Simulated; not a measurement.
# TaC: energy along a strain

TaC, Fm-3m, a = 4.454 Å (as given, not relaxed at this level: 4.9 GPa). The program: PBE, PAW, 420 eV, Γ-centred 18×18×18 mesh on 2 atoms, Gaussian smearing 0.15 eV; no spin polarisation. Cell vectors (Å): 0.000 2.227 2.227; 2.227 0.000 2.227; 2.227 2.227 0.000. The cell is strained by x per cent times the pattern (1 0 0 0 0 0) in the order xx yy zz yz xz xy (engineering shears), with fractional coordinates held. y is the free energy over the start, V0 = 11.045 Å³/atom.

```
x (%) y (meV/atom)
-2.00             ?
-1.50         11.17
-1.00          6.05
-0.50          2.35
 0.00          0.00
 0.50         -1.06
 1.00         -0.90
 1.50          0.43
 1.75          1.51
 2.00          2.87
```

Q: Fit y = c1 x + c2 x² + c3 x³ to the other rows, get the stiffness along the pattern, and predict the missing energy.

A: Least squares on the rows shown. y = −3.3943 x + 2.5776 x² − 0.081972 x³. The clamped-ion stiffness p·C·p = 2 × 25.78 eV × 160.2 / 11.045 Å³ = 748 GPa, which is C11 in these axes (second derivative at the start, which stands under stress). At x = -2.00 the fit asked for gives 17.75 meV/atom. The run gave 17.81 meV/atom, so the fit is 0.06 meV/atom too low, a small miss on the scale of the series.

Spin–orbit coupling is left out, which can shift energies with elements as heavy as these.

Run times: 10 of the runs behind this (PBE single point; inputs of 2 atoms) took 1.7 to 4.1 s of wall time each (median 3.8 s), on one thread (processor not recorded). The program was a development build.
